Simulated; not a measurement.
## BeCo under changes of volume

One of the cells (8.849 Å³/atom); the others are scaled copies at fixed shape and fractional positions:

```
Co Be
1.0
     2.60600    0.00000    0.00000
     0.00000    2.60600    0.00000
     0.00000    0.00000    2.60600
Co Be
1 1
Direct
  0.50000 0.50000 0.50000
  0.00000 0.00000 0.00000
```

| Quantity | Value |
| --- | --- |
| Program | unnamed code |
| Functional | PBE |
| Potentials or basis | built-in PAW |
| Cutoff | 420 eV (not typed: the program's choice for these potentials) |
| k mesh | 10 × 10 × 10 |
| Occupations | fermi-dirac, width 0.05 eV |
| Spin | collinear spin, ferromagnetic start |
| Starting moments | [2.0, 0.0] μB |

```csv
volume (Å³/atom),energy over the lowest point (meV/atom),pressure (GPa),moment (μB per cell)
8.318,11.93,10.2,0.33
8.495,3.46,5.4,0.36
8.672,0.00,1.1,0.39
8.849,1.05,-2.8,0.42
9.026,6.21,-6.3,0.45
9.203,?,?,?
9.380,27.16,-12.3,0.49
```

Task: What does the run at 9.203 Å³/atom give?

Result: Energy over the lowest point 15.02 meV/atom; pressure -9.5 GPa; moment 0.47 μB per cell.

Worked out: A Birch-Murnaghan fit of order 3 (a polynomial in V^(-2/3)) to the other rows has its minimum at 8.72 Å³/atom with B0 = V·E''(V) = 196 GPa and B' = 4.1. It gives 15.02 meV/atom at 9.203 Å³/atom, against the run's 15.02, and -dE/dV = -9.5 GPa, against -9.5. A straight line through the other rows of the moment, of slope 0.153 μB per Å³/atom, gives 0.47 μB, against the run's 0.47.

Energies are extrapolated to zero smearing.

Run times: 7 timed runs behind this (PBE single point; inputs of 2 atoms) needed 3.1 to 3.8 s of wall time each (median 3.2 s), on 2 threads of Arm Neoverse N1. Launch command: `dft run input.yaml --threads 2 --pin off --max-ram 5120MiB --backend cpu --events-out ev --progress --plain --runs-dir out`. The hosts were shared, so the times are rough. The program was a development build.
